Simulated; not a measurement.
## All-electron card of YMg

```
Y Mg
1.0
     3.80858    0.00000    0.00000
     0.00000    3.80858    0.00000
     0.00000    0.00000    3.80858
Y Mg
1 1
Direct
  0.00000 0.00000 0.00000
  0.50000 0.50000 0.50000
```

Atom numbers follow the list: Y1, Mg2.

The cell is the one relaxed in the Materials Project (mp-615), not relaxed further here; entries there can be hypothetical.

Spin polarisation is left out, and whether a magnetic state lies lower isn't shown here.

All numbers are computed: DFT, r2SCAN, all-electron LAPW, scalar-relativistic; DFT, r2SCAN, PAW with the program's default frozen-core files, scalar-relativistic.

For LAPW: a Γ-centred 9×9×9 k mesh, Fermi–Dirac smearing of 0.08 eV, basis error target 0.25 meV/atom, no spin polarisation. PAW takes a cutoff of 500 eV at this cell (files made with PBE, cores remade for this functional). The runs share mesh, smearing and spin set-up. Values come from LAPW unless marked.

* Pressure at this cell: 2.1 kbar
* Band gap: none: with an odd electron count and no spin polarisation the bands can't all be full, a metal in this set-up (spin order or a larger cell could open a gap)
* Density of states at the Fermi level (0.2 eV bin): 2.66 states/eV per cell
* Löwdin charges (with 0.52 e of the cell spilling out of the atomic basis, so their sizes and signs hang on that basis): Y1 -0.46, Mg2 0.98 e
* Bader charges (from the PAW run): Y1 +1.01, Mg2 -1.01 e
* Volume per atom: 27.62 Å³

Timing: of two timed runs behind this (inputs of 2 atoms), the shorter needed 14 s of wall time and the longer 15 s, on one thread of Arm Neoverse V2. Launch command: `dft run input.yaml --threads 1 --pin off --max-ram 2048MiB --backend cpu --events-out ev --progress --plain --runs-dir out`. The hosts were shared, and the program was a development build.
